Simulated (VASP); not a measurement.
Input of a VASP 6.6.1 run:

File INCAR:

```
PREC = Accurate ; ENCUT = 520
EDIFF = 1E-8 ; ISMEAR = 0
SIGMA = 0.02 ; LREAL = False
LASPH = True ; NELM = 60
ALGO = Normal ; ISIF = 2
LWAVE = False ; LCHARG = False
GGA = PS ; LEFG = True
```

KPOINTS

```
regular mesh
0
Gamma
  8 8 3
```

POSCAR

```
In2Se3
1.0
    3.9754087609      0.0000000000      0.0000000000
    1.9860987340      3.4440312671      0.0000000000
    0.0164400351      0.0283337680      9.8640783640
In Se
2 3
Direct
    0.6668480600      0.6658312300      0.1896293000
    0.3331519400      0.3341687700      0.8103707000
    0.6665612000      0.6688156900      0.6763452800
    0.3334388000      0.3311843100      0.3236547200
    0.0000000000      0.0000000000      0.0000000000
```

Potentials or basis: VASP PAW PBE potentials, release 64 (In_d, Se).

Run with:

```sh
$ cat potpaw_PBE.64/In_d/POTCAR potpaw_PBE.64/Se/POTCAR > POTCAR
$ mpirun -np 1 vasp_std > vasp.out
```

Question: Predict the largest force.

Answer: 0.119 eV/Å.

Question: Estimate the band gap on the k mesh.

Answer: 0.15 eV, indirect (least direct gap 0.51 eV).

Stress tensor (GPa, compression positive):
```
-1.00  0.01  0.00
 0.01 -1.00 -0.01
 0.00 -0.01 -0.75
```

Caveat: the PAW data sets were made with another functional, which shifts forces and pressure a little; spin-orbit coupling is left out, which moves the levels of the heavy elements; an odd mesh through Γ misses points on the zone boundary, where band edges often lie.

The VASP run behind this (5 atoms in its input) needed 3.3 min of wall time on one MPI rank of Intel Xeon 6975P-C (Granite Rapids). The host was shared with other jobs, which can slow a run.
